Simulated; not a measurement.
# CuCl (P6_3mc) in the unnamed code: band structure with HSE06

Aim: the band structure of CuCl with HSE06.

Program: the unnamed code. These are calculated values, not measurements. Logs are shortened: lines on timing, memory, paths and dates and some standing lists are left out, and cuts for length are marked.

**1. The crystal as given**

It takes space group P6_3mc (No. 186, hexagonal). The conventional cell has a = 3.910 Å, b = 3.910 Å, c = 6.420 Å, α = 90.00°, β = 90.00°, γ = 120.00°. Cu (site symmetry 3m) is surrounded by 4 Cl at 2.38 to 2.47 Å. Cl (site symmetry 3m) is surrounded by 4 Cu at 2.38 to 2.47 Å.

**2. Band structure, HSE06**

The input, input:

```
crystal:
  lattice:
    - [3.91, 0.0, 0.0]
    - [-1.955, 3.3861593288, 0.0]
    - [0.0, 0.0, 6.42]
  atoms:
    - { symbol: Cu, position: [0.6666666667, 0.3333333333, 0.5] }
    - { symbol: Cu, position: [0.3333333333, 0.6666666667, 0.0] }
    - { symbol: Cl, position: [0.6666666667, 0.3333333333, 0.885] }
    - { symbol: Cl, position: [0.3333333333, 0.6666666667, 0.385] }
hamiltonian:
  xc: hse06
  pseudopotentials: { kind: paw }
kpoints:
  mp_grid: { grid: [6, 6, 4] }
  band_path:
    path:
      - [[0.0, 0.0, 0.0], [0.5, 0.0, 0.0], [0.3333333333, 0.3333333333, 0.0], [0.0, 0.0, 0.0], [0.0, 0.0, 0.5], [0.5, 0.0, 0.5], [0.3333333333, 0.3333333333, 0.5], [0.0, 0.0, 0.5]]
      - [[0.5, 0.0, 0.5], [0.5, 0.0, 0.0]]
      - [[0.3333333333, 0.3333333333, 0.0], [0.3333333333, 0.3333333333, 0.5]]
    npoints: 4
scf:
  occupations: { method: fermi_dirac, width: 0.05 }
  n_extra_bands: 10
output:
  forces: true
  stress: true
  eigenvalues: true
  fatbands: false
  write_density: true
  write_potential: true
  elf: true
  volumetric_format: npy
```

Potentials or basis: unnamed-code PAW.

Output:

```text
Warning: output.stress: scf.convergence.dr2_threshold = 1e-7 eV (the SCF's general default) is looser than the 4e-10 eV advised for a printed stress (1e-10 eV for each atom of the cell: 4). What an SCF threshold leaves in a stress goes as its square root, and in the free energy as the threshold itself, and one threshold admits the most on a small cell: of the crystals measured, under no hybrid functional and no lock of the moments, on runs that ended without the residual-converged pass, on stresses that held no estimate of that error, the worst erred by over 100 MPa in a component at 1e-7 eV an atom and by under 5 at 1e-10. Set scf.convergence.dr2_threshold to 4e-10 eV or tighter. The threshold is an SCF's pass mark: one that does not reach it within its budget of iterations ends unconverged, or closes short of it on a stop that the run arms, and scf.convergence.dr2_threshold's page says what that costs each kind of run
Warning: output.stress: scf.exx.energy_threshold = 1e-6 eV is looser than the 4e-8 eV advised for a stress under a hybrid functional (1e-8 eV for each atom of the cell: 4). Every SCF of the exchange loop can meet its threshold on dr2 while the loop round them stops early: no threshold on dr2 bounds what that leaves in the stress. Set scf.exx.energy_threshold to 4e-8 eV or tighter. The threshold is the loop's pass mark: a loop that does not reach it within its budget of cycles ends unconverged, and scf.exx.energy_threshold's page has the law
scf.n_extra_bands = 10 over 26 filled bands (N_el = 52.0): the run solves 36 bands
GPUs: using 1 of 1 available (devices: 1).
Engine: dft, x86_64-unknown-linux-gnu
Pseudopotentials: kind: paw
Pseudopotential: Cu, paw, valence charge 19, recommended cutoff 420 eV (normal), Cu.paw
Pseudopotential: Cl, paw, valence charge 7, recommended cutoff 420 eV (normal), Cl.paw
Functional definition: HSE06
  parameter a = 0.25
  parameter omega = 0.11/bohr
  exchange = pbe_x - a*pbe_x_sr(omega) + a*exact_x_sr(omega)
  correlation = pbe_c
device memory: the entry about to start is reckoned to put 1.0 GiB on a device that reports 78.6 GiB free (of which the cap on the GPU budget leaves the run 18.0 GiB)
GPU FFT provider: cuFFT
GPU libraries: cuBLAS 13.8.2, cuFFT 12.4.0, cuSOLVER 12.3.4
Crystal: 4 atoms, lattice volume = 85.000 Å³
Basis set: ecut = 420 eV, 1689 PW (Γ), exchange–correlation on 54×54×90 points (8 copies of the dense FFT grid, shifted against one another)
Bands: 36, of which v1, the nominal top of the filled ones, is band 26 counted from 1 (25 counted from 0)
Symmetry: 12 space group operations
Space group: P63mc (ITA 186), of the structure as read, at distance tolerance 4.4e-5 Å
k-points: 21 of 144 (time reversal used)
Non-local potential: Cu, projectors of the file, l = 0: 3, l = 1: 2, l = 2: 3, l = 3: 1
Non-local potential: Cl, projectors of the file, l = 0: 2, l = 1: 2, l = 2: 2
PAW form: soft (Blöchl's): semilocal exchange-correlation on the pseudo side does not see the compensation charge
PAW frozen core: Cu, regenerated for the run's functional, and the local potential with it (the file was generated under x = pbe(κ = 0.804, μ = 0.2195149727645171), c = pbe(β = 0.06672455060314922))
PAW frozen core: Cl, regenerated for the run's functional, and the local potential with it (the file was generated under x = pbe(κ = 0.804, μ = 0.2195149727645171), c = pbe(β = 0.06672455060314922))
PAW one-centre angular grid: Cu, 590 points (default); XC on 64 Gauss nodes
PAW one-centre angular grid: Cl, 110 points (default); XC on 64 Gauss nodes
Initial density: superposition of atomic densities (neutral atoms: chi_scale 0, normalization atom), corrected by the library's trained network
Initial wavefunctions: pseudopotential atomic-orbital guess
GPU buffer pool allocated for 32805 grid points (all kernels)
GPU transforms: local potential and band sums: pruned to the plane-wave sphere, on 25×27×45
Functional: x = pbe(κ = 0.804, μ = 0.2195149727645171), c = pbe(β = 0.06672455060314922), warm-up for x = pbe(κ = 0.804, μ = 0.2195149727645171) + 0.25 (exact − pbe) at short range (hse, ω = 0.20786987370883472 Å⁻¹), c = pbe(β = 0.06672455060314922); HSE06 as pw.x's `hse` composes it (authors' and Libxc's form: `xc: wpbeh`)
SCF iter   1: F=—  HF=-15410.807751 eV  |F-HF|=—  |Δ(HF+E_count)|=         —  Δρ=1.03e-3  dr2=8.09e-4  ethr=1.77e-3  ⟨swp⟩=10.7  Hψ=3621  notcnv=0
preconditioner: auto → none  [insulator: Δε(μ)=0.449 eV  Ē_g=10.926 eV  σ=0.050 eV  W_gap=0.97  n_scr=22 (ndim 8)  ℏωp=24.2 eV  f_vac=0.165  D(μ)=0.01/eV (n_scr^D=0)]
SCF iter   2: F=—  HF=-15410.808109 eV  |F-HF|=—  |Δ(HF+E_count)|=   3.57e-4  Δρ=6.82e-4  dr2=2.84e-4  ethr=1.56e-6  ⟨swp⟩=5.7  Hψ=2527  notcnv=0  defer=6
SCF iter   3: F=—  HF=-15410.808087 eV  |F-HF|=—  |Δ(HF+E_count)|=   2.16e-5  Δρ=6.83e-4  dr2=2.31e-4  ethr=5.46e-7  ⟨swp⟩=4.0  Hψ=1840  notcnv=0
SCF iter   4: F=—  HF=-15410.808065 eV  |F-HF|=—  |Δ(HF+E_count)|=   2.21e-5  Δρ=3.04e-4  dr2=4.74e-5  ethr=4.44e-7  ⟨swp⟩=2.1  Hψ=1307  notcnv=0
iter 5 solved again at ethr=1.67e-9 eV; its pass at ethr=9.11e-8 eV (dr2=8.68e-7 eV) is discarded
SCF iter   5: F=-15410.808072 eV  HF=-15410.808072 eV  |F-HF|=1.65e-7  |Δ(HF+E_count)|=   7.46e-6  Δρ=3.82e-5  dr2=8.76e-7  ethr=1.67e-9  ⟨swp⟩=4.1  Hψ=3205  notcnv=0
SCF 1 stopped early in 5 iterations: F = -15410.808072 eV  dr2 = 8.76e-7
[... 35 lines left out ...]
SCF 3 converged in 6 iterations: F = -15411.044907 eV  dr2 = 1.48e-10
  Residual-converged pass: ⟨swp⟩=3.0  Hψ=1347  notcnv=0  max |occ|·‖R‖ = 3.6e-7 eV (tolerance 4.0e-7 eV)  dr2=1.48e-10  dr2_onsite=2.24e-10  max |Δocc| = 1.8e-21
hybrid outer 2: dexx = +8.910e-7 eV, tail = 8.91e-8 eV, Δε = 7.53e-3 eV (about 2.70e-4 eV left of the loop's levels), ΔF = 1.26e-4 eV/Å (tail 6.48e-5)
GPU FFT provider: cuFFT
GPU libraries: cuBLAS 13.8.2, cuFFT 12.4.0, cuSOLVER 12.3.4
GPU buffer pool allocated for 32805 grid points (all kernels)
GPU transforms: local potential and band sums: pruned to the plane-wave sphere, on 25×27×45
Exchange kernel: α = 0.2500, screened, ω = 0.2079 Å⁻¹, Wigner–Seitz truncation, v(0) = 1046.7023 eV·Å³, q-mesh 6×6×4, nearest image of the exchange supercell L = 23.46 Å, pair-density grid 20×20×30, without the augmentation charges, whose exchange is taken in its separable form by FFT convolution over the k-point mesh (sized by the pseudopotential files, 24×24×45 at the most), smooth part of the exact exchange by density-matrix convolution in up to 4.87 GiB of GPU memory as planned if the GPU has room (build and FFT work areas not counted)
Frozen-core exchange: fock
SCF iter   1: F=—  HF=-15411.044905 eV  |F-HF|=—  |Δ(HF+E_count)|=         —  Δρ=4.61e-6  dr2=1.14e-8  ethr=8.57e-10  ⟨swp⟩=5.2  Hψ=1677  notcnv=0
preconditioner: auto → none  [insulator: Δε(μ)=2.300 eV  Ē_g=13.079 eV  σ=0.050 eV  W_gap=1.00  n_scr=22 (ndim 8)  ℏωp=24.2 eV  f_vac=0.181  D(μ)=0.00/eV (n_scr^D=0)]
SCF iter   2: F=—  HF=-15411.044905 eV  |F-HF|=—  |Δ(HF+E_count)|=   3.14e-9  Δρ=9.83e-7  dr2=9.44e-10  ethr=2.15e-11  ⟨swp⟩=3.2  Hψ=1586  notcnv=0
SCF iter   3: F=—  HF=-15411.044905 eV  |F-HF|=—  |Δ(HF+E_count)|=  1.95e-10  Δρ=2.00e-7  dr2=2.96e-9  ethr=1.81e-12 (applied; sched 1.38e-12)  ⟨swp⟩=3.0  Hψ=1504  notcnv=0
SCF iter   4: F=-15411.044905 eV  HF=-15411.044905 eV  |F-HF|=5.46e-11  |Δ(HF+E_count)|=   4.12e-8  Δρ=3.81e-7  dr2=8.07e-11  ethr=1.91e-12 (applied; sched 1.00e-12)  ⟨swp⟩=3.0  Hψ=1577  notcnv=0
SCF 4 converged in 4 iterations: F = -15411.044905 eV  dr2 = 8.07e-11
  Residual-converged pass: ⟨swp⟩=3.0  Hψ=1506  notcnv=0  max |occ|·‖R‖ = 4.0e-7 eV (tolerance 4.0e-7 eV)  dr2=8.23e-11  dr2_onsite=2.04e-11  max |Δocc| = 9.9e-21
hybrid outer 3: dexx = +1.088e-9 eV, tail = 2.29e-10 eV, Δε = 2.39e-4 eV (about 8.79e-6 eV left of the loop's levels), ΔF = 8.20e-5 eV/Å (tail 3.71e-5)
device memory: the entry about to start is reckoned to put 0.7 GiB on a device that reports 63.3 GiB free (of which the cap on the GPU budget leaves the run 18.0 GiB)
NSCF: frozen V_eff on 39 k-points, pencils in batches of 32, up to order 160
hybrid SCF converged: 3 outer / 17 inner (+5 warm-up), last move |dexx| = 1.09e-9 eV, tail = 2.29e-10 eV
Stability not checked: this state was not tested for a lower state beside it, because the functional holds exact exchange (a hybrid, or Hartree-Fock), whose exchange loop this test does not read (fock_operator; see scf.lower_state_search)
Free energy (F): -15411.044905 eV
Frozen-core exchange: fock
Harris-Foulkes:  -15411.044905 eV  (|F-HF|=5.46e-11)
Internal energy: -15411.044905 eV  (E = F + TS)
E sigma→0 (E₀):  -15411.044905 eV
Fermi energy:    6.378896 eV
--- Per-component energies (eV) ---
  E_band       = -1204.706532
  E_kinetic    = 923.625714
  E_local      = -12030.044978  (includes V_loc(G=0)·N_el)
  E_nonlocal   = 897.069213
  E_hartree    = 5314.783786
  E_xc         = -309.509183
  E_vxc        = -370.196929  (∫ρ·V_xc dr)
  E_exx        = -250.005280  (= α·E_x^exact, valence–valence)
  E_paw        = -4522.736899  (= ΣΔE_a)
  E_vpaw       = -754.716290  (= ΣTr[D̂ρ^β])
  E_aug_tail   = 0.000803  (compensation charges beyond the density's cutoff)
  E_ewald      = -5433.555249
  E_core_change = -0.672832  (= ΣΔE_core)
  E_smearing   = -0.000000  (= −TS)
  E_closure    = 0.000000  (closes the sum)
  Σ components = -15411.044905   (vs F -15411.044905, Δ=1.82e-12)
--- Forces (eV/Å), atoms counted from 1 ---
  atom   1  Cu    -0.00000000     0.00000000     0.06736331
  atom   2  Cu     0.00000000     0.00000000     0.06736331
  atom   3  Cl     0.00000000    -0.00000000    -0.06736111
  atom   4  Cl     0.00000000     0.00000000    -0.06736111
  max |Σ_I F_I| component: 4.41e-6 eV/Å
--- Stress (GPa, compression-positive) ---
       -1.596752      -0.000000      -0.000000
       -0.000000      -1.596752      -0.000000
       -0.000000      -0.000000      -2.336396
  P = ⅓ Tr σ = -1.8433 GPa (-18.433 kbar)
--- Band table (eV; the first three rows and the last of 21) ---
  k-point 0: bands = ["-110.4569", "-110.4568", "-66.3450", "-66.3450", "-66.3450", "-66.3450", "-66.3417", "-66.3415", "-12.3700", "-11.9789", "-0.7474", "0.5226", "0.5226", "0.5299", "0.5299", "0.7229", "3.4866", "3.4866", "3.6485", "3.6485", "3.7137", "4.7069", "4.7069", "4.9647", "5.1987", "5.1987", "7.4990", "9.7199", "13.6221", "13.8099", "13.8099", "14.0006", "14.7833", "14.7833", "17.1326", "17.1326"]
  k-point 1: bands = ["-110.4569", "-110.4568", "-66.3450", "-66.3450", "-66.3450", "-66.3450", "-66.3416", "-66.3415", "-12.3155", "-12.0391", "-0.5650", "0.4641", "0.5213", "0.5213", "0.5265", "0.5265", "3.5158", "3.5158", "3.6316", "3.6316", "3.8692", "4.7071", "4.7728", "4.7728", "5.1219", "5.1219", "8.0933", "9.6564", "13.1818", "13.4375", "13.8434", "13.8434", "14.5019", "14.5019", "17.6368", "17.6368"]
  k-point 2: bands = ["-110.4568", "-110.4568", "-66.3450", "-66.3450", "-66.3450", "-66.3450", "-66.3415", "-66.3415", "-12.1801", "-12.1801", "-0.0871", "-0.0871", "0.5216", "0.5216", "0.5216", "0.5216", "3.5797", "3.5797", "3.5797", "3.5797", "4.2553", "4.2553", "4.9421", "4.9421", "4.9421", "4.9421", "9.1408", "9.1408", "12.8384", "12.8384", "14.0640", "14.0640", "14.0640", "14.0640", "18.8489", "18.8489"]
  k-point 20: bands = ["-110.4568", "-110.4568", "-66.3450", "-66.3450", "-66.3447", "-66.3447", "-66.3416", "-66.3416", "-11.8667", "-11.8667", "-0.5504", "-0.5504", "-0.0043", "-0.0043", "0.7897", "0.7897", "3.4146", "3.4146", "3.6776", "3.6776", "3.8257", "3.8257", "3.9283", "3.9283", "4.2887", "4.2887", "11.4310", "11.4310", "12.6466", "12.6466", "13.0936", "13.0936", "16.3226", "16.3226", "17.1044", "17.1044"]
```

Wall time 81 s (1 × NVIDIA H100 80GB HBM3 with 2 threads of AMD EPYC 7R13 (Zen 3), shared host); peak memory 3.1 GiB.

What came out:

| Property | Result |
| --- | --- |
| Free energy | -15411.0449 eV |
| Pressure | -1.8 GPa |
| Largest force | 0.067 eV/Å |
| Band gap on the k mesh | 2.30 eV, direct |
| Band gap along the path | 2.30 eV, direct |

Forces on the atoms (eV/Å):
```
Cu   0.000  0.000  0.067
Cu   0.000  0.000  0.067
Cl   0.000  0.000 -0.067
Cl   0.000  0.000 -0.067
```

Stress tensor (GPa, compression positive):
```
-1.60  0.00  0.00
 0.00 -1.60  0.00
 0.00  0.00 -2.34
```

Levels at the corners of the path, in eV from the valence-band top:
```tsv
point	band 23	band 24	band 25	band 26	band 27	band 28	band 29	band 30
Γ	-0.49	-0.23	0.00	0.00	2.30	4.52	8.42	8.61
M	-1.28	-1.22	-0.69	-0.66	5.20	5.78	6.48	7.57
K	-1.28	-1.08	-0.97	-0.97	6.39	6.59	6.59	8.18
Γ	-0.49	-0.23	0.00	0.00	2.30	4.52	8.42	8.61
A	-0.26	-0.26	-0.26	-0.26	3.94	3.94	7.64	7.64
L	-0.94	-0.94	-0.93	-0.93	5.13	5.13	7.12	7.12
H	-1.27	-1.27	-0.91	-0.91	6.23	6.23	7.45	7.45
A	-0.26	-0.26	-0.26	-0.26	3.94	3.94	7.64	7.64
L	-0.94	-0.94	-0.93	-0.93	5.13	5.13	7.12	7.12
M	-1.28	-1.22	-0.69	-0.66	5.20	5.78	6.48	7.57
K	-1.28	-1.08	-0.97	-0.97	6.39	6.59	6.59	8.18
H	-1.27	-1.27	-0.91	-0.91	6.23	6.23	7.45	7.45
```

Caveat: the PAW data sets come from PBE, with cores solved anew for the run's functional, which leaves a small shift of forces and pressure; the thresholds are loose for stress.
